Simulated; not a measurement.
Cu3Pd:

```xyz
4
Lattice="3.6900 0.0000 0.0000 0.0000 3.6900 0.0000 0.0000 0.0000 3.6900" Properties=species:S:1:pos:R:3 pbc="T T T"
Pd    0.0000    0.0000    0.0000
Cu    1.8450    1.8450    0.0000
Cu    1.8450    0.0000    1.8450
Cu    0.0000    1.8450    1.8450
```

```yaml
Program: an electronic-structure code
Task: relaxation of cell and atoms
Functional: LDA
Potentials_or_basis: built-in PAW
Cutoff: "420 eV (not typed: the program's choice for these potentials)"
k_mesh: 7 × 7 × 7
Occupations: fermi-dirac, width 0.05 eV
Spin: no spin polarisation
```

At the start: volume 12.56 Å³/atom.

**Question.** Where does the relaxation end?

**Answer.** It ends after 5 steps and the volume is 11.79 Å³/atom (-6.1 %); space group Pm-3m (No. 221, to 0.05 Å).

Step by step:
```
step  energy change (eV)  largest force (eV/Å)  volume (Å³)
   1              0.0000                0.0000        50.24
   2             -0.1044                0.0000        47.82
   3             -0.1100                0.0000        47.09
   4             -0.1100                0.0000        47.18
   5             -0.1084                0.0000        47.18
```

Final structure:
```
Pd Cu
1.0
     3.61336    0.00000    0.00000
     0.00000    3.61336    0.00000
     0.00000    0.00000    3.61336
Pd Cu
1 3
Direct
  0.00000 0.00000 0.00000
  0.50000 0.50000 0.00000
  0.50000 0.00000 0.50000
  0.00000 0.50000 0.50000
```

Caveat: the plane-wave basis is chosen anew once the cell has moved, so the energies of steps on either side of that aren't comparable; the PAW data sets come from PBE, with cores solved anew for the run's functional, which leaves a small shift of forces and pressure.

The LDA cell relaxation behind this (4 atoms in its input) needed 7.6 s of wall time on 2 threads of Arm Neoverse V1, with a peak memory of 0.35 GiB. The command was `dft run input.yaml --threads 2 --pin off --max-ram 5632MiB --backend cpu --events-out ev --progress --plain --runs-dir out`. The host was shared with other jobs. The program was a development build.
